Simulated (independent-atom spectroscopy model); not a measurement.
**Microprobe k-ratios of BaBiO₃**

Material: BaBiO₃, density 7.976 g/cm³ (from a cell in the Crystallography Open Database). k-ratios are calculated against notional pure-element standards by Monte Carlo with 8000 tracks; absorption is included, secondary fluorescence is not, and H to Be give no line. Absorption of lines under 1 keV comes from tables that are poor there, so their k-ratios are uncertain by tens of per cent; lines near an edge of the matrix are ill-defined too.

Beam 20 keV at normal incidence, take-off angle 52.5°.

| line | mass share (%) | k-ratio | k / mass fraction | escaping fraction | mean depth (nm) |
| --- | --- | --- | --- | --- | --- |
| Ba Lα | 34.8 | 0.304 | 0.87 | 0.82 | 320 |
| Bi Mα | 53.0 | 0.466 | 0.88 | 0.71 | 350 |
| O Kα | 12.2 | 0.0539 | 0.44 | 0.19 | 390 |

Run: 0.89 s of CPU time on 1 thread of Intel(R) Xeon(R) Processor @ 2.60GHz (shared host), peak memory 0.87 GiB. The time includes the standards where they had not yet been cached.
